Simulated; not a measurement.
# ScF3 (Pm-3m): settings compared

The runs below take ScF3 through relaxation of cell and atoms, with PBE, r2SCAN+D3(BJ), rPW86-PBE.

Program: an electronic-structure code. These are calculated values, not measurements. Logs are shortened: lines on timing, memory, paths and dates and some standing lists are left out, and cuts for length are marked.

**1. Starting point**

The structure is cubic, space group Pm-3m (No. 221). Conventional cell: a = 4.012 Å, b = 4.012 Å, c = 4.012 Å, α = 90.00°, β = 90.00°, γ = 90.00°. Around Sc (site symmetry m-3m) lie 6 F at 2.01 Å. Around F (site symmetry 4/mmm) lie 2 Sc at 2.01 Å.

**2. Relaxation of cell and atoms, PBE**

Input file input.yaml:

```yaml
crystal:
  lattice:
    - [4.01245, 0.0, 0.0]
    - [0.0, 4.01245, 0.0]
    - [0.0, 0.0, 4.01245]
  atoms:
    - { symbol: Sc, position: [0.0, 0.0, 0.0] }
    - { symbol: F, position: [0.0, 0.0, 0.5] }
    - { symbol: F, position: [0.0, 0.5, 0.0] }
    - { symbol: F, position: [0.5, 0.0, 0.0] }
hamiltonian:
  xc: pbe
  pseudopotentials: { kind: paw }
kpoints:
  mp_grid: { grid: [7, 7, 7] }
scf:
  occupations: { method: fermi_dirac, width: 0.05 }
output:
  forces: true
  stress: true
relax:
  f_tol: 0.01
  max_steps: 40
  cell: { stress_tol: 0.05 }
```

Potentials or basis: built-in PAW.

Command:

```console
$ dft run input.yaml --threads 2 --pin off --max-ram 5120MiB --backend cpu --events-out ev --progress --plain --runs-dir out
```

Output:

```text
Warning: RAYON_NUM_THREADS=2 ignored (pool sized by the plan → 2); use --threads N
Engine: dft, x86_64-unknown-linux-gnu
Pseudopotentials: kind: paw
Pseudopotential: Sc, paw, valence charge 11, recommended cutoff 420 eV (normal), Sc.paw
Pseudopotential: F, paw, valence charge 7, recommended cutoff 420 eV (normal), F.paw
Functional definition: PBE
  parameter kappa = 0.804
  parameter beta = 0.06672455060314922
  exchange = pbe_x(kappa = kappa, mu = beta*pi^2/3)
  correlation = pbe_c(beta = beta)
Crystal: 4 atoms, lattice volume = 64.599 Å³
Basis set: ecut = 420 eV, 1237 PW (Γ), exchange–correlation on 54×54×54 points (8 copies of the dense FFT grid, shifted against one another)
Bands: 20, of which v1, the nominal top of the filled ones, is band 16 counted from 1 (15 counted from 0)
Symmetry: 48 space group operations
Space group: Pm-3m (ITA 221), of the structure as read, at distance tolerance 4.0e-5 Å
k-points: 20 of 343
Non-local potential: Sc, projectors of the file, l = 0: 3, l = 1: 2, l = 2: 3, l = 3: 1
Non-local potential: F, projectors of the file, l = 0: 2, l = 1: 2, l = 2: 1
PAW form: soft (Blöchl's): semilocal exchange-correlation on the pseudo side does not see the compensation charge
PAW one-centre angular grid: Sc, 590 points (default); XC on 64 Gauss nodes
PAW one-centre angular grid: F, 110 points (default); XC on 64 Gauss nodes
Initial density: superposition of atomic densities (neutral atoms: chi_scale 0, normalization atom), corrected by the library's trained network
Initial wavefunctions: pseudopotential atomic-orbital guess
Functional: x = pbe(κ = 0.804, μ = 0.2195149727645171), c = pbe(β = 0.06672455060314922)
SCF iter   1: F=—  HF=-4568.435490 eV  |F-HF|=—  |Δ(HF+E_count)|=         —  Δρ=5.32e-4  dr2=5.16e-5  ethr=1.77e-3  ⟨swp⟩=5.2  Hψ=1739  notcnv=0
preconditioner: auto → Resta (q_TF=auto, 2.427 Å⁻¹)  ε∞=3.2  [insulator: Δε(μ)=6.367 eV  Ē_g=17.257 eV  σ=0.050 eV  W_gap=1.00  n_scr=18 (ndim 8)  ℏωp=25.3 eV  f_vac=0.292  D(μ)=0.00/eV (n_scr^D=0)  ε∞_Penn≈3.2]
SCF iter   2: F=—  HF=-4568.435577 eV  |F-HF|=—  |Δ(HF+E_count)|=   8.68e-5  Δρ=3.29e-4  dr2=3.21e-5  ethr=1.61e-7  ⟨swp⟩=2.5  Hψ=929  notcnv=0
SCF iter   3: F=—  HF=-4568.435681 eV  |F-HF|=—  |Δ(HF+E_count)|=   1.05e-4  Δρ=1.46e-4  dr2=1.15e-5  ethr=1.00e-7  ⟨swp⟩=2.1  Hψ=606  notcnv=0
SCF iter   4: F=—  HF=-4568.435686 eV  |F-HF|=—  |Δ(HF+E_count)|=   4.39e-6  Δρ=4.60e-5  dr2=7.55e-7  ethr=3.60e-8  ⟨swp⟩=2.0  Hψ=624  notcnv=0
SCF iter   5: F=—  HF=-4568.435686 eV  |F-HF|=—  |Δ(HF+E_count)|=   3.43e-8  Δρ=2.63e-5  dr2=2.27e-7  ethr=2.36e-9  ⟨swp⟩=2.5  Hψ=606  notcnv=0
SCF iter   6: F=-4568.435686 eV  HF=-4568.435686 eV  |F-HF|=5.66e-9  |Δ(HF+E_count)|=   6.13e-8  Δρ=2.34e-6  dr2=2.51e-9  ethr=3.13e-10  ⟨swp⟩=4.0  Hψ=1298  notcnv=0
SCF 1 converged in 6 iterations: F = -4568.435686 eV  dr2 = 2.51e-9
[... 50 lines left out ...]
iter 1 solved again at ethr=2.23e-7 eV; its pass at ethr=3.10e-3 eV (dr2=7.13e-5 eV) is discarded
SCF iter   1: F=—  HF=-4568.461924 eV  |F-HF|=—  |Δ(HF+E_count)|=         —  Δρ=4.37e-5  dr2=2.01e-7  ethr=2.23e-7  ⟨swp⟩=3.0  Hψ=2699  notcnv=0
preconditioner: auto → Resta (q_TF=auto, 2.412 Å⁻¹)  ε∞=3.1  [insulator: Δε(μ)=6.175 eV  Ē_g=16.984 eV  σ=0.050 eV  W_gap=1.00  n_scr=18 (ndim 8)  ℏωp=24.8 eV  f_vac=0.302  D(μ)=0.00/eV (n_scr^D=0)  ε∞_Penn≈3.1]
SCF iter   2: F=—  HF=-4568.462996 eV  |F-HF|=—  |Δ(HF+E_count)|=   1.07e-3  Δρ=2.30e-5  dr2=8.15e-8  ethr=6.27e-10  ⟨swp⟩=3.5  Hψ=947  notcnv=0
SCF iter   3: F=—  HF=-4568.463002 eV  |F-HF|=—  |Δ(HF+E_count)|=   5.88e-6  Δρ=1.03e-5  dr2=1.79e-8  ethr=2.55e-10  ⟨swp⟩=2.0  Hψ=640  notcnv=0
SCF iter   4: F=—  HF=-4568.463003 eV  |F-HF|=—  |Δ(HF+E_count)|=   1.36e-6  Δρ=5.56e-6  dr2=5.30e-9  ethr=5.59e-11  ⟨swp⟩=2.0  Hψ=586  notcnv=0
SCF iter   5: F=—  HF=-4568.463004 eV  |F-HF|=—  |Δ(HF+E_count)|=   3.58e-7  Δρ=2.45e-6  dr2=1.22e-9  ethr=1.66e-11  ⟨swp⟩=2.2  Hψ=528  notcnv=0
SCF iter   6: F=—  HF=-4568.463004 eV  |F-HF|=—  |Δ(HF+E_count)|=   6.45e-8  Δρ=5.06e-7  dr2=5.49e-11  ethr=3.80e-12  ⟨swp⟩=2.5  Hψ=650  notcnv=0
SCF iter   7: F=-4568.463004 eV  HF=-4568.463004 eV  |F-HF|=2.36e-11  |Δ(HF+E_count)|=   2.38e-9  Δρ=7.39e-8  dr2=1.09e-12  ethr=1.00e-12  ⟨swp⟩=4.0  Hψ=1268  notcnv=0
SCF 6 converged in 7 iterations: F = -4568.463004 eV  dr2 = 1.09e-12
relax step   6: F+E_penalty+E_count = -4568.46300360 eV  Δ(F+E_penalty+E_count) = -5.660e-4 eV  max|allowed force component| = 6.171e-30 eV/Å  Δτ_max = 0.0000 Å  P = +0.036 GPa  Ω = 67.046 Å³  stress off target by 3.62e-2 GPa  SCF on the basis re-selected at this cell (its energy is not comparable with the rows above)  (7 SCF iters)
basis re-selected at this cell: Δ(F+E_penalty+E_count) = -5.660e-4 eV, ΔP = +0.009 GPa vs the last step (what re-selecting the basis moved, of the pressure what is left beyond the Pulay correction that the steps carried, after the strain that the cell walked since its last selection, with what the two solves' SCF thresholds leave and, on support functions, any second-order correction that the steps lacked; it is no measure of the basis error at this ecutwfc). This SCF's stress stands 3.62e-2 GPa from its target on what of the cell is left free (relax.cell.stress_tol is 5.00e-2 GPa) and its largest allowed force component is 6.17e-30 eV/Å (relax.f_tol is 1.00e-2 eV/Å): within both
SCF converged after 7 iterations
Free energy (F): -4568.463004 eV
Harris-Foulkes:  -4568.463004 eV  (|F-HF|=2.36e-11)
Internal energy: -4568.463004 eV  (E = F + TS)
E sigma→0 (E₀):  -4568.463004 eV
Fermi energy:    2.592494 eV
--- Per-component energies (eV) ---
  E_band       = -399.110358
  E_kinetic    = 880.802995
  E_local      = -3404.259808  (includes V_loc(G=0)·N_el)
  E_nonlocal   = 296.668583
  E_hartree    = 1287.988474
  E_xc         = -344.907228
  E_vxc        = -437.395464  (∫ρ·V_xc dr)
  E_paw        = -1555.065304  (= ΣΔE_a)
  E_vpaw       = -310.909964  (= ΣTr[D̂ρ^β])
  E_aug_tail   = 0.006347  (compensation charges beyond the density's cutoff)
  E_ewald      = -1729.697062
  E_smearing   = -0.000000  (= −TS)
  E_closure    = -0.000000  (closes the sum)
  Σ components = -4568.463004   (vs F -4568.463004, Δ=0.00e0)
--- Forces (eV/Å), atoms counted from 1 ---
  atom   1  Sc     0.00000000     0.00000000     0.00000000
  atom   2  F      0.00000000     0.00000000    -0.00000000
  atom   3  F      0.00000000     0.00000000    -0.00000000
  atom   4  F     -0.00000000     0.00000000    -0.00000000
  max |Σ_I F_I| component: 8.97e-30 eV/Å
--- Stress (GPa, compression-positive) ---
        0.036172      -0.000000       0.000000
       -0.000000       0.036172      -0.000000
        0.000000      -0.000000       0.036172
  P = ⅓ Tr σ = 0.0362 GPa (0.362 kbar)
--- Relaxed structure (4 steps of the walk, 4 accepted, 2 SCFs on fresh bases) ---
  F+E_penalty+E_count = -4568.46300360 eV   max|allowed force component| = 6.171e-30 eV/Å   (the final SCF, on the basis selected at the relaxed cell)
  cell:  # Å, volume = 67.0463 Å³
    - [4.062484213838697, -4.734577779951954e-34, 8.345696425678021e-34]
    - [-2.1666711874356403e-34, 4.062484213838697, 0.0]
    - [9.62964972193618e-34, 0.0, 4.062484213838697]
  atoms:
    - { symbol: Sc, position: [-9.765391476679495e-39, -6.835774044941745e-39, 1.953078296540951e-39] }
    - { symbol: F, position: [-3.320233101562e-38, 5.370965312372669e-38, 0.5] }
    - { symbol: F, position: [-9.765391491678657e-39, 0.5, -1.9530782956314778e-39] }
    - { symbol: F, position: [0.5, -8.788852347389121e-39, -1.95307829927013e-39] }
```

It took 3.8 s on 2 threads of Intel Xeon at 2.60GHz (Ice Lake), shared host; peak memory 0.41 GiB.

Results:

```
Free energy                            : -4568.4630 eV
Relaxed volume                         : 16.76 Å³/atom
Relaxed cell                           : a = 4.062 Å, b = 4.062 Å, c = 4.062 Å, α = 90.00°, β = 90.00°, γ = 90.00°
Space group after relaxing (to 0.05 Å) : Pm-3m (No. 221)
Energy gained by relaxing              : 6.8 meV/atom
Ionic steps                            : 6
Pressure after relaxing                : 0.0 GPa
Band gap on the k mesh                 : 6.17 eV
```

Step by step:
```csv
step,energy change (eV),largest force (eV/Å),volume (Å³)
1,0.0000,0.0000,64.60
2,-0.0178,0.0000,66.20
3,-0.0178,0.0000,66.83
4,-0.0272,0.0000,66.83
5,-0.0268,0.0000,67.05
6,-0.0273,0.0000,67.05
```

Final structure:
```
CELL_PARAMETERS angstrom
4.06248 0.00000 0.00000
0.00000 4.06248 0.00000
0.00000 0.00000 4.06248
ATOMIC_POSITIONS crystal
Sc 0.00000 0.00000 0.00000
F 0.00000 0.00000 0.50000
F 0.00000 0.50000 0.00000
F 0.50000 0.00000 0.00000
```

Caveat: odd divisions of the mesh miss points on the zone boundary, where band edges often lie, so the gap on the mesh can be too wide; the plane-wave basis is chosen anew once the cell has moved, so the energies of steps on either side of that aren't comparable; the pressure holds a Pulay correction of +0.5 GPa for the finite cutoff. PBE usually gives volumes a little too large and moduli too small.

**3. Relaxation of cell and atoms, r2SCAN+D3(BJ)**

Changes to input.yaml since step 2:

```diff
@@ -11,4 +11,5 @@
 hamiltonian:
-  xc: pbe
+  xc: r2scan
   pseudopotentials: { kind: paw }
+  dispersion: d3bj
 kpoints:
@@ -20,2 +21,6 @@
   stress: true
+  write_density: true
+  write_potential: true
+  elf: true
+  volumetric_format: npy
 relax:
```

Potentials or basis: built-in PAW.

Command:

```console
$ dft run input.yaml --threads 2 --pin off --max-ram 5120MiB --backend cpu --events-out ev --progress --plain --runs-dir out
```

Output:

```text
Warning: the engine holds no damping parameters fitted to this dispersion correction and functional, so the run takes those fitted to r2scan beside the three-body term, which d3bj leaves out (hamiltonian.dispersion, under Limitations)
Warning: RAYON_NUM_THREADS=2 ignored (pool sized by the plan → 2); use --threads N
[... 2 set-up lines as earlier in the session ...]
Pseudopotential: Sc, paw, valence charge 11, recommended cutoff 500 eV (meta_gga), Sc.paw
Pseudopotential: F, paw, valence charge 7, recommended cutoff 500 eV (meta_gga), F.paw
Functional definition: r2SCAN
  parameter k0 = 0.174
  parameter k1 = 0.065
[... 99 lines left out ...]
  k-point 0: bands = ["-48.5075", "-26.1694", "-26.1694", "-26.1694", "-22.0374", "-21.7893", "-21.7893", "-2.5704", "-2.5704", "-2.5704", "-1.4437", "-1.4437", "-1.4437", "-1.3902", "-1.3902", "-1.3902", "6.1400", "6.1400", "6.1400", "7.7409"]
  k-point 1: bands = ["-48.5066", "-26.2735", "-26.1686", "-26.1686", "-21.9907", "-21.7884", "-21.6546", "-2.7679", "-2.5466", "-2.5466", "-1.6001", "-1.5198", "-1.5198", "-1.4655", "-1.4044", "-1.4044", "6.1470", "6.2993", "6.2993", "7.8017"]
  k-point 2: bands = ["-48.5047", "-26.4843", "-26.1669", "-26.1669", "-21.9595", "-21.7865", "-21.2953", "-3.3093", "-2.4763", "-2.4763", "-1.9001", "-1.7310", "-1.7310", "-1.5138", "-1.4048", "-1.4048", "6.1628", "6.6569", "6.6569", "7.8125"]
  k-point 19: bands = ["-48.4943", "-26.6264", "-26.6256", "-26.6256", "-21.0042", "-20.9918", "-20.9918", "-3.8083", "-3.7324", "-3.7324", "-3.0034", "-2.9845", "-2.9845", "-0.9161", "-0.9161", "-0.8996", "7.6013", "7.6104", "7.6104", "10.4527"]
--- Relaxed structure (3 steps of the walk, 3 accepted, 1 SCFs on fresh bases) ---
  F+E_penalty+E_count = -4578.38633364 eV   max|allowed force component| = 5.277e-29 eV/Å   (the final SCF, on the basis selected at the relaxed cell)
  cell:  # Å, volume = 65.1558 Å³
    - [4.023935017874153, -4.5339600774116175e-34, 4.81482486096809e-35]
    - [-4.5339600774116175e-34, 4.023935017874153, 0.0]
    - [3.209883240645393e-35, 0.0, 4.023935017874153]
  atoms:
    - { symbol: Sc, position: [-9.765391405399551e-40, -9.765391434957422e-40, -1.2206739140223217e-40] }
    - { symbol: F, position: [-4.882695735440269e-39, 1.3183278491078794e-38, 0.49999999999999994] }
    - { symbol: F, position: [-8.788852322158222e-39, 0.49999999999999994, 3.6620217966353432e-40] }
    - { symbol: F, position: [0.49999999999999994, -2.441347872147235e-39, -1.5868761118753152e-39] }
```

v_z.tsv:

```text
# z_ang	v_es[eV]	v_tot[eV]
# format = dft-planar-average/11
# xc	r2scan
# density_cutoff_ev	2000
# datasets	Sc=:simpson_from_first_knot:soft:shift=0	F=:simpson_from_first_knot:soft:shift=0
# lattice	4.023935018	-0.000000000	0.000000000
# lattice	-0.000000000	4.023935018	0.000000000
# lattice	0.000000000	0.000000000	4.023935018
# sites	4
# site	21	-0.000000000	-0.000000000	-0.000000000
# site	9	0.000000000	0.000000000	2.011967509
# site	9	-0.000000000	2.011967509	0.000000000
# site	9	2.011967509	-0.000000000	0.000000000
0.000000	-8.934049e0	-2.308109e1
0.134131	-8.280116e0	-2.224350e1
0.268262	-6.353879e0	-1.968079e1
0.402394	-3.466905e0	-1.563103e1
0.536525	-1.620046e-1	-1.076416e1
0.670656	2.823113e0	-6.050893e0
[... 22 lines left out ...]
3.755673	-6.353879e0	-1.968079e1
3.889804	-8.280116e0	-2.224350e1
```

Run time: 5.8 s. Hardware: 2 threads of Intel Xeon at 2.60GHz (Ice Lake), shared host; peak memory 0.52 GiB.

Results:

```
Free energy                            : -4578.3863 eV
Relaxed volume                         : 16.29 Å³/atom
Relaxed cell                           : a = 4.024 Å, b = 4.024 Å, c = 4.024 Å, α = 90.00°, β = 90.00°, γ = 90.00°
Space group after relaxing (to 0.05 Å) : Pm-3m (No. 221)
Energy gained by relaxing              : 0.4 meV/atom
Ionic steps                            : 4
Pressure after relaxing                : 0.0 GPa
Band gap on the k mesh                 : 7.04 eV, indirect (least direct gap 7.53 eV)
```

The path:
```tsv
step	energy change (eV)	largest force (eV/Å)	volume (Å³)
1	0.0000	0.0000	64.60
2	-0.0011	0.0000	64.98
3	-0.0011	0.0000	65.16
4	-0.0015	0.0000	65.16
```

Final structure:
```
Sc F
1.0
     4.02394    0.00000    0.00000
     0.00000    4.02394    0.00000
     0.00000    0.00000    4.02394
Sc F
1 3
Direct
  0.00000 0.00000 0.00000
  0.00000 0.00000 0.50000
  0.00000 0.50000 0.00000
  0.50000 0.00000 0.00000
```

Caveat: odd divisions of the mesh miss points on the zone boundary, where band edges often lie, so the gap on the mesh can be too wide; the plane-wave basis is chosen anew once the cell has moved, so the energies of steps on either side of that aren't comparable; the PAW data sets come from PBE, with cores solved anew for the run's functional, which leaves a small shift of forces and pressure; the dispersion damping was fitted for another functional or another form of the correction.

**4. Relaxation of cell and atoms, rPW86-PBE**

Changes to input.yaml since step 3:

```diff
@@ -11,5 +11,4 @@
 hamiltonian:
-  xc: r2scan
+  xc: { exchange: rpw86, correlation: pbe }
   pseudopotentials: { kind: paw }
-  dispersion: d3bj
 kpoints:
@@ -21,6 +20,2 @@
   stress: true
-  write_density: true
-  write_potential: true
-  elf: true
-  volumetric_format: npy
 relax:
```

Command:

```console
$ dft run input.yaml --threads 2 --pin off --max-ram 5120MiB --backend cpu --events-out ev --progress --plain --runs-dir out
```

Run time: 6 s. Hardware: 2 threads of Intel Xeon at 2.60GHz (Ice Lake), shared host; peak memory 0.41 GiB.

Results (log left out):

```
Free energy                            : -4609.3324 eV
Relaxed volume                         : 17.00 Å³/atom
Relaxed cell                           : a = 4.082 Å, b = 4.082 Å, c = 4.082 Å, α = 90.00°, β = 90.00°, γ = 90.00°
Space group after relaxing (to 0.05 Å) : Pm-3m (No. 221)
Energy gained by relaxing              : 13.0 meV/atom
Ionic steps                            : 9
Pressure after relaxing                : 0.0 GPa
Band gap on the k mesh                 : 6.08 eV
```

The path:
```csv
step,energy change (eV),largest force (eV/Å),volume (Å³)
1,0.0000,0.0000,64.60
2,-0.0357,0.0000,66.83
3,-0.0361,0.0000,67.62
4,-0.0360,0.0000,67.66
5,-0.0514,0.0000,67.66
6,-0.0508,0.0000,67.97
7,-0.0521,0.0000,67.97
8,-0.0520,0.0000,68.00
9,-0.0520,0.0000,68.00
```

Final structure:
```
CELL_PARAMETERS angstrom
4.08175 0.00000 0.00000
0.00000 4.08175 0.00000
0.00000 0.00000 4.08175
ATOMIC_POSITIONS crystal
Sc 0.00000 0.00000 0.00000
F 0.00000 0.00000 0.50000
F 0.00000 0.50000 0.00000
F 0.50000 0.00000 0.00000
```

Caveat: odd divisions of the mesh miss points on the zone boundary, where band edges often lie, so the gap on the mesh can be too wide; the plane-wave basis is chosen anew once the cell has moved, so the energies of steps on either side of that aren't comparable; the pressure holds a Pulay correction of +0.6 GPa for the finite cutoff; the PAW data sets come from PBE, with cores solved anew for the run's functional, which leaves a small shift of forces and pressure. A k mesh can miss the band edges.

**5. Overview**

```csv
level,cutoff (eV),gap on the mesh (eV),pressure (GPa),relaxed volume (Å³/atom)
PBE,420,6.17,0.0,16.76
r2SCAN+D3(BJ),500,7.04,0.0,16.29
rPW86-PBE,420,6.08,0.0,17.00
```

Alike in all rows: task relaxation of cell and atoms; potentials or basis built-in PAW; no spin polarisation; cell relaxed; k mesh 7 × 7 × 7; smearing fermi-dirac 0.05 eV.

Caveats: odd divisions of the mesh miss points on the zone boundary, where band edges often lie, so the gap on the mesh can be too wide; the plane-wave basis is chosen anew once the cell has moved, so the energies of steps on either side of that aren't comparable; the PAW data sets come from PBE, with cores solved anew for the run's functional, which leaves a small shift of forces and pressure (some runs); the dispersion damping was fitted for another functional or another form of the correction (some runs).

Total energies depend on the potentials used, so only differences within one code and one set of settings carry meaning.
